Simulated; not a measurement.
# YZn: what symmetry allows forces and stress to be

```
Y Zn
1.0
     0.02625    3.04180    3.06459
     3.03505    0.03301    3.05783
     3.06805    3.06805    0.00000
Y Zn
1 1
Direct
  0.00000 0.00000 0.98568
  0.50000 0.50000 0.51432
```

These are results of an electronic-structure code, DFT PBE, scalar-relativistic, plane waves, PAW, not measurements.

Plane waves to 420 eV, a k mesh through Γ of 10×10×10 on the computed 2-atom cell and Gaussian smearing (0.10 eV); no spin polarisation.

This distorted cell has space group C2, with 2 operations.

Q: Without a calculation: in which directions can each atom feel a force?

A: A force must be left unchanged by every operation that keeps its atom in place, so it lies in the space that those operations leave fixed. Atoms that the group maps onto each other feel forces of one size.
```tsv
atom	site symmetry	operations at the site	equivalent to atom	allowed force (Cartesian)
Y1	2	2	1	along (0.71, 0.71, 0.00)
Zn2	2	2	2	along (0.71, 0.71, 0.00)
```

That leaves 2 independent force components of 6, tied by 1 condition that the forces sum to zero, so 1 remains. A relaxation in this cell that keeps the symmetry moves the atoms in these directions alone.

Q: And the stress tensor?

A: It must be invariant under the point group, which leaves 4 independent components: xx = yy. Further linear relations between components hold in this frame.

Q: Do the computed values obey this?

A: Yes. Forces (eV/Å):
```
Y1   0.221  0.221  0.000
Zn2 -0.221 -0.221  0.000
```

Stress (GPa, compression positive, xx yy zz yz xz xy): -3.24 -3.24 -4.40 0.01 -0.01 0.01. The program imposes the same operations on density, forces and stress, so this confirms the analysis and is no independent test of the calculation.

Cost: the PBE single point behind this (2 atoms in its input) needed 53 s on one thread (processor not recorded). The command was `dft run input.yaml --threads 1 --pin off --max-ram 1331MiB --backend cpu --events-out ev --progress --plain --runs-dir out`. The program was a development build.
